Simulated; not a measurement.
A plane-wave DFT run (scalar-relativistic PAW potentials unless the input names others): input and command.

```yaml
crystal:
  lattice:
    - [4.9513162326, 0.0, 0.0]
    - [0.0, 4.9513162326, 0.0]
    - [0.0, 0.0, 2.8502726883]
  atoms:
    - { symbol: Ta, position: [0.0, 0.0, 0.0] }
    - { symbol: Ta, position: [0.5, 0.5, 0.5] }
    - { symbol: O, position: [0.2864289016, 0.2864289016, 0.0] }
    - { symbol: O, position: [0.7135710984, 0.7135710984, 0.0] }
    - { symbol: O, position: [0.7864289016, 0.2135710984, 0.5] }
    - { symbol: O, position: [0.2135710984, 0.7864289016, 0.5] }
basis:
  ecutwfc: 420
kpoints:
  mp_grid: { grid: [8, 8, 12] }
hamiltonian:
  xc: pbesol
scf:
  occupations: { method: gaussian, width: 0.025 }
output:
  forces: true
  eigenvalues: true
  stress: true
```

```bash
dft run input.yaml --threads 1 --pin off --max-ram 2560MiB --backend cpu --events-out ev --progress --plain --runs-dir out
```

Abridged log:
```
Pseudopotentials: kind: paw
Pseudopotential: Ta, paw, valence charge 13, recommended cutoff 420 eV (normal)
Pseudopotential: O, paw, valence charge 6, recommended cutoff 420 eV (normal)
Functional definition: PBEsol
Crystal: 6 atoms, lattice volume = 69.876 Å³
Basis set: ecut = 420 eV, 1413 PW (Γ), exchange–correlation on 72×72×40 points (8 copies of the dense FFT grid, shifted against one another)
Bands: 31, of which v1, the nominal top of the filled ones, is band 25 counted from 1 (24 counted from 0)
Symmetry: 16 space group operations
Space group: P42/mnm (ITA 136), of the structure as read, at distance tolerance 4.1e-5 Å
k-points: 105 of 768
Initial density: superposition of atomic densities (neutral atoms: chi_scale 0, normalization atom), corrected by the library's trained network
Initial wavefunctions: pseudopotential atomic-orbital guess
Functional: x = pbesol(κ = 0.804, μ = 0.12345679), c = pbesol(β = 0.046)
SCF iter   1: F=—  HF=-21862.074623 eV  |F-HF|=—  |Δ(HF+E_count)|=         —  Δρ=1.74e-2  dr2=1.56e-1  ethr=1.77e-3  ⟨swp⟩=6.1  Hψ=14108  notcnv=0
SCF iter   2: F=—  HF=-21862.043007 eV  |F-HF|=—  |Δ(HF+E_count)|=   3.16e-2  Δρ=7.71e-3  dr2=1.83e-2  ethr=3.13e-4  ⟨swp⟩=2.0  Hψ=6141  notcnv=0  defer=120
SCF iter   3: F=—  HF=-21862.038088 eV  |F-HF|=—  |Δ(HF+E_count)|=   4.92e-3  Δρ=1.67e-3  dr2=1.96e-3  ethr=3.65e-5  ⟨swp⟩=2.0  Hψ=5424  notcnv=0  defer=120
SCF iter   4: F=—  HF=-21862.037724 eV  |F-HF|=—  |Δ(HF+E_count)|=   3.64e-4  Δρ=4.60e-4  dr2=1.83e-4  ethr=3.93e-6  ⟨swp⟩=2.2  Hψ=4384  notcnv=0  defer=120
SCF iter   5: F=—  HF=-21862.037677 eV  |F-HF|=—  |Δ(HF+E_count)|=   4.64e-5  Δρ=1.23e-4  dr2=9.43e-6  ethr=3.67e-7  ⟨swp⟩=2.3  Hψ=4858  notcnv=0  defer=120
SCF iter   6: F=—  HF=-21862.037640 eV  |F-HF|=—  |Δ(HF+E_count)|=   3.75e-5  Δρ=2.95e-5  dr2=3.72e-7  ethr=1.89e-8  ⟨swp⟩=2.3  Hψ=5471  notcnv=0  defer=120
SCF iter   7: F=-21862.037640 eV  HF=-21862.037640 eV  |F-HF|=1.61e-8  |Δ(HF+E_count)|=   9.92e-8  Δρ=7.50e-6  dr2=2.05e-8  ethr=2.00e-10  ⟨swp⟩=9.8  Hψ=14985  notcnv=0
SCF 1 converged in 7 iterations: F = -21862.037640 eV  dr2 = 2.05e-8
SCF converged after 7 iterations
Free energy (F): -21862.037640 eV
Harris-Foulkes:  -21862.037640 eV  (|F-HF|=1.61e-8)
Internal energy: -21862.035739 eV  (E = F + TS)
E sigma→0 (E₀):  -21862.036690 eV
Entropy (-TS):   -0.001900 eV (-0.317 meV/atom)
Fermi energy:    13.734253 eV
--- Forces (eV/Å), atoms counted from 1 ---
  atom   1  Ta     0.00000000     0.00000000     0.00000000
  atom   2  Ta     0.00000000     0.00000000     0.00000000
  atom   3  O      0.01155340     0.01155340     0.00000000
  atom   4  O     -0.01155340    -0.01155340     0.00000000
  atom   5  O      0.01155340    -0.01155340     0.00000000
  atom   6  O     -0.01155340     0.01155340     0.00000000
--- Stress (GPa, compression-positive) ---
       -0.021318       0.000000       0.000000
        0.000000      -0.021318       0.000000
        0.000000       0.000000      -0.070759
  P = ⅓ Tr σ = -0.0378 GPa (-0.378 kbar)
```

Apart from outputs, empty bands and the relaxation, which only the reference makes, the input differs from a reference run on usual settings in scf.occupations.width: 0.1 → 0.025. The reference, at the same geometry, ended its own course with pressure -0.02 GPa, largest force 0.013 eV/Å, no gap on the mesh. This run converged in 7 SCF iterations with an energy at zero smearing 0.35 meV/atom above the reference's, pressure -0.04 GPa, largest force 0.016 eV/Å, no gap on the mesh.

The run took 11 s on 1 thread of Arm Neoverse V2 (shared host), peak memory 0.43 GiB.